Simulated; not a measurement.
# Ba2ZrO4: the band gap up the ladder of functionals

One table from this session's results is given with a row withheld; the runs are named, their logs left out.

The runs shown are made with an electronic-structure code. PAW datasets, plane waves. Calculated at 0 K for a non-magnetic cell.

**Starting point**

The cell was relaxed beforehand with r2SCAN.

It is tetragonal, I4/mmm (No. 139); a = 4.196 Å, c = 13.474 Å in the conventional setting, 16.94 Å³ an atom. Around Ba lie 9 O at 2.63–2.97 Å; around Zr lie 6 O at 2.10–2.12 Å; around O lie 1 Zr at 2.12 Å and 5 Ba at 2.63–2.97 Å; around O lie 2 Zr at 2.10 Å and 4 Ba at 2.89 Å.

Coordinates:

```
CELL_PARAMETERS angstrom
-2.09799 2.09799 6.73699
2.09799 -2.09799 6.73699
2.09799 2.09799 -6.73699
ATOMIC_POSITIONS crystal
Ba 0.64739 0.64739 0.00000
Ba 0.35261 0.35261 0.00000
Zr 0.00000 0.00000 0.00000
O 0.84281 0.84281 0.00000
O 0.15719 0.15719 0.00000
O 0.50000 0.00000 0.50000
O 0.00000 0.50000 0.50000
```

Set-up of the first run:

input.yaml reads:

```yaml
crystal:
  lattice:
    - [-2.0979925138, 2.0979925138, 6.7369911793]
    - [2.0979925138, -2.0979925138, 6.7369911793]
    - [2.0979925138, 2.0979925138, -6.7369911793]
  atoms:
    - { symbol: Ba, position: [0.6473884043, 0.6473884043, 0.0] }
    - { symbol: Ba, position: [0.3526115957, 0.3526115957, 0.0] }
    - { symbol: Zr, position: [0.0, 0.0, 0.0] }
    - { symbol: O, position: [0.8428060982, 0.8428060982, 0.0] }
    - { symbol: O, position: [0.1571939018, 0.1571939018, 0.0] }
    - { symbol: O, position: [0.5, 0.0, 0.5] }
    - { symbol: O, position: [0.0, 0.5, 0.5] }
kpoints:
  mp_grid: { grid: [8, 8, 8] }
  band_path:
    path:
      - [[0.0, 0.0, 0.0], [-6.255539751107e-18, 6.255539751107e-18, 0.5], [0.25, 0.25, 0.25], [2.684178470791e-17, 0.5, -2.684178470791e-17], [0.0, 0.0, 0.0], [0.5, 0.5, -0.5], [0.274244650035, 0.725755349965, -0.274244650035]]
      - [[-0.274244650035, 0.274244650035, 0.274244650035], [0.0, 0.0, 0.0]]
      - [[-6.255539751107e-18, 6.255539751107e-18, 0.5], [-0.04848930007008, 0.04848930007008, 0.5]]
      - [[0.5, 0.5, -0.04848930007008], [0.5, 0.5, -0.5]]
    npoints: 10
hamiltonian:
  xc: pbe
scf:
  occupations: { method: fermi_dirac, width: 0.02 }
  n_extra_bands: 5
output:
  forces: true
  stress: true
  eigenvalues: true
```

Started as:

```bash
> dft run input.yaml --threads 4 --pin off --max-ram 6451MiB --backend cpu --events-out ev --progress --plain --runs-dir out
```

Among the steps run: PBE band path; r2SCAN at the same geometry; HSE06; Single point with PBE+SOC; PBE0 at the same geometry.

One of the session's tables, all rows but one given; the rest of the session is left out.

| level | gap (eV) |
| --- | --- |
| PBE | 3.12 |
| r2SCAN | 3.62 |
| HSE06 | 4.61 |
| PBE+SOC | ? |
| PBE0 | 5.36 |

**Question.** Estimate the row for PBE+SOC.

As computed: gap (eV): 3.11. In the column «gap (eV)» it is the lowest.

Meshes: PBE 8×8×8, r2SCAN 8×8×8, HSE06 6×6×6, PBE+SOC 8×8×8, PBE0 6×6×6

What this shows: The gap runs from 3.11 eV (PBE+SOC) to 5.36 eV (PBE0). Against HSE06, PBE is short by 1.49 eV, at 68 % of it, and r2SCAN 79 %. PBE0 lies 0.75 eV above HSE06, which differs from it by screening the long-range exchange.

Caveats from the session: Warnings in the runs' records: stress scf threshold loose, stress exchange threshold loose.

Cost: 5 timed runs behind this (inputs of 7 atoms) took 5.8 s to 6 min of wall time each (median 42 s), on 4 threads of Arm Neoverse V2. For example: PBE band structure, 5.8 s; r2SCAN single point, 9.6 s; HSE06 single point, 5.7 min; PBE0 single point, 6 min. The times give a sense of scale, and aren't a controlled comparison. The hosts were shared, so the times are rough. The program was a development build.
